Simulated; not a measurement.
# Structures of TaC: which is lowest?

Plane-wave DFT with scalar-relativistic PAW potentials, cutoff 420 eV, Γ-centred meshes chosen by cell and gap, Gaussian smearing with energies taken to zero width. Every cell was relaxed (cell and atoms) in a run of its own, within the symmetry of its start. Functional: PBEsol.

Relaxed structures (starts from databases or built by putting these elements on another compound's sites):
A. Fm-3m, 2 atoms in the computed cell, a = 4.440 Å; sites (symmetry × multiplicity) Ta m-3m × 4, C m-3m × 4; start: database
B. P-6m2, 2 atoms in the computed cell, a = 3.023 Å, c = 2.859 Å; sites (symmetry × multiplicity) Ta -6m2 × 1, C -6m2 × 1; start: built

Task: Rank them by energy. Could pressure change the order?

Result:
| structure | group | E − E(lowest) (meV/atom) | V (Å³/atom) | gap on mesh (eV) |
| --- | --- | --- | --- | --- |
| A | Fm-3m | 0.0 | 10.94 | 0.00 |
| B | P-6m2 | 431 | 11.31 | 0.00 |

A is lowest, 431 meV/atom under B. The lowest is also the densest of these, so pressure wouldn't bring one of the others in at first order. Other structures may lie lower than all of these, and vibrations aren't counted.

Spin-orbit coupling is left out, which matters for the bands of heavy elements.

Of two timed runs behind this (PBEsol cell relaxation; inputs of 2 atoms), the shorter took 3.9 s of wall time and the longer 29 s, on 1 to 4 threads of Intel Xeon Platinum 8488C (Sapphire Rapids). The hosts were shared with other jobs. The program was a development build.
